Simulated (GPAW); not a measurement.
Runs of GPAW 26.7.0 on FeO (Wuestite). Symmetry: Fm-3m, No. 225, cubic system. The conventional cell has a = 4.311 Å, b = 4.311 Å, c = 4.311 Å, α = 90.00°, β = 90.00°, γ = 90.00°. Around Fe (site symmetry m-3m) lie 6 O at 2.16 Å. Around O (site symmetry m-3m) lie 6 Fe at 2.16 Å. 

```tsv
task	level	potentials or basis	cell	smearing	optimizer	fmax	max steps	convergence	eigensolver	gap on the mesh (eV)	pressure (GPa)	moment (μB)	relaxed volume (Å³/atom)
single point	PBEsol	PAW data sets generated in the run's folder for this functional, pw	as given	gaussian 0.05 eV	-	-	-	-	-	none	-7.1	4.00	-
relaxation of cell and atoms	PBE+D4	GPAW PAW data sets (gpaw-data 1.2.1), pw	relaxed	fermi-dirac 0.05 eV	FIRE	0.02 eV/Å	40	density=1e-05 forces=0.0001	-	none	0.2	4.00	9.85
single point	PBE	GPAW PAW data sets (gpaw-data 1.2.1), pw	as given	gaussian 0.025 eV	-	-	-	-	-	none	0.8	4.00	-
single point	PBE	GPAW PAW data sets (gpaw-data 1.2.1), pw	as given	gaussian 0.022 eV	-	-	-	-	-	none	0.8	4.00	-
single point	PBE	GPAW PAW data sets (gpaw-data 1.2.1), pw	as given	gaussian 0.024 eV	-	-	-	-	-	none	0.8	4.00	-
relaxation of cell and atoms	BLYP+D4	PAW data sets generated in the run's folder for this functional, pw	relaxed	fermi-dirac 0.05 eV	FIRE	0.02 eV/Å	60	density=1e-05 forces=0.0001	davidson	none	-0.3	4.00	(a)
relaxation of cell and atoms	BLYP+D3(BJ)	PAW data sets generated in the run's folder for this functional, pw	relaxed	fermi-dirac 0.05 eV	LBFGS	0.05 eV/Å	100	density=1e-05 forces=0.0001	davidson	none	-0.8	4.00	-
single point	PBE	GPAW PAW data sets (gpaw-data 1.2.1), pw	as given	gaussian 0.029 eV	-	-	-	-	-	none	0.8	4.00	-
single point	PBE	GPAW PAW data sets (gpaw-data 1.2.1), pw	as given	gaussian 0.023 eV	-	-	-	-	-	none	0.8	4.00	-
single point	PBE	GPAW PAW data sets (gpaw-data 1.2.1), pw	as given	gaussian 0.028 eV	-	-	-	-	-	none	0.8	4.00	-
single point	PBE	GPAW PAW data sets (gpaw-data 1.2.1), pw	as given	gaussian 0.03 eV	-	-	-	-	-	none	0.8	4.00	-
single point	RPBE	the program's PAW data sets (release 1.2.1) made for this functional, pw	as given	gaussian 0.05 eV	-	-	-	-	-	none	6.7	4.00	-
```

Alike in all rows: spin collinear, ferromagnetic start; k mesh 11 × 11 × 11; cutoff (eV) 800.

Problem. Estimate the missing entries.

Solution. (a) 9.89.

Caveats: a cell with one magnetic atom can't hold antiferromagnetic order, which such compounds often take; semilocal functionals often make such compounds metallic where correlation or magnetic order opens a gap, which also shifts bond lengths; each step starts from the last one's moments, so a moment once lost doesn't come back (some runs); the real-space grid changes only in steps as the cell moves (some runs); pairwise dispersion overbinds metals, which lowers pressure and volume (some runs); the relaxation stopped at its first step, so nothing moved (some runs).

A gap of «none» marks a metal or a gap under the smearing width.

Wall time of the runs with 2 atoms in the input: RPBE single point, 22 s; PBE single point (7 runs), 22 to 23 s each; PBEsol single point, 24 s; BLYP+D3(BJ) cell relaxation, 24 s; BLYP+D4 cell relaxation, 2.5 min; PBE+D4 cell relaxation, 4 min. They ran on one thread of Intel Xeon Platinum 8375C (Ice Lake). Each time covers all that its run computed. The hosts were shared with other jobs.
